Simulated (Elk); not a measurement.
# Sn: equation of state with PBEsol

Sn:

```xyz
1
Lattice="-1.8947 1.8947 1.8947 1.8947 -1.8947 1.8947 1.8947 1.8947 -1.8947" Properties=species:S:1:pos:R:3 pbc="T T T"
Sn    0.0000    0.0000    0.0000
```

This isn't the form of Sn at room conditions, which is tetragonal (white tin).

* Program: Elk 11.2.3 (patched build)
* Task: equation of state
* Functional: PBEsol
* Potentials or basis: APW+lo converged
* rgkmax: 10
* k mesh: 10 × 10 × 10
* Occupations: fermi-dirac, width 0.05 eV
* Spin: no spin polarisation
* Muffin-tin radii: Sn 2.6 bohr
* gmaxvr: 20
* lmaxapw: 10
* lmaxo: 8
* nrmtscf: 1.5
* nxlo: 2
* lorbcnd: yes
* nempty: 8
* epspot: 1e-06
* epsengy: 1e-05
* maxscl: 120
* tforce: yes

```json
{"Equilibrium volume": "25.98 Å³/atom", "Bulk modulus": "52 GPa", "Pressure derivative of the bulk modulus": "4.7 (rough: it moves with the points fitted)"}
```

Energy against volume, from the lowest point:
```tsv
volume (Å³/atom)	energy (meV/atom)
25.573	0.99
26.117	0.00
26.661	2.69
27.205	8.66
27.749	17.32
28.293	28.61
28.837	42.19
```

All runs of the series together: 100 s on 2 threads of Arm Neoverse V2, with other jobs on the host.
